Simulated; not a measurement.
AlGaAs₂: the gap against volume

AlGaAs₂, R3m, a = 4.009 Å, c = 19.633 Å. The structure is a Materials Project entry; whether it is the stable form wasn't checked. The program: PBEsol, PAW, 420 eV, Γ-centred 12×12×12 mesh on 4 atoms, Gaussian smearing 0.02 eV; no spin polarisation. Shape and atoms are relaxed at each volume; x = ln(V/V0) with V0 = 22.767 Å³/atom. The gap is read at the mesh points alone.

```tsv
x	gap y (eV)
-0.0619	?
-0.0305	0.994
0.0000	0.817
0.0296	0.642
0.0583	0.474
```

Fit a straight line to the other rows, give the volume deformation potential of the gap and its pressure coefficient, and predict the missing gap. B0 = 70.6 GPa.

Means x = 0.01435, y = 0.73175; Σ(Δx)² = 0.004382, ΣΔxΔy = -0.02568; the slope is their ratio. y = 0.8159 − 5.861 x. The slope is the deformation potential a = dE_g/d ln V = -5.86 eV, and dE_g/dP = −a/B0 = 83.0 meV/GPa. At x = -0.0619 the fit asked for gives 1.179 eV. The run gave 1.172 eV, so the fit is 0.007 eV too high, 1 % of the span of the series, against an rms of 0.0007 eV on the fitted rows. The row lies outside the fitted range. With a term in x² added, a fit to the same known rows predicts 1.177 eV, which recovers part of the miss; the known rows don't hold the rest.

Spin-orbit coupling is left out; it would lift a valence top of As p states by 0.1 to 0.15 eV. Semilocal functionals give gaps under the measured ones; changes of the gap mostly carry over better.

Wall times with 4 atoms in the input, where recorded: PBEsol fixed-volume relaxation (7 runs), 50 s to 1.7 min each on one thread of Intel Xeon Platinum 8488C (Sapphire Rapids); PBEsol cell relaxation, 93 s on 2 threads of Intel Xeon at 2.7 GHz. The times give a sense of scale, and aren't a controlled comparison. The hosts were shared with other jobs. The program was a development build.
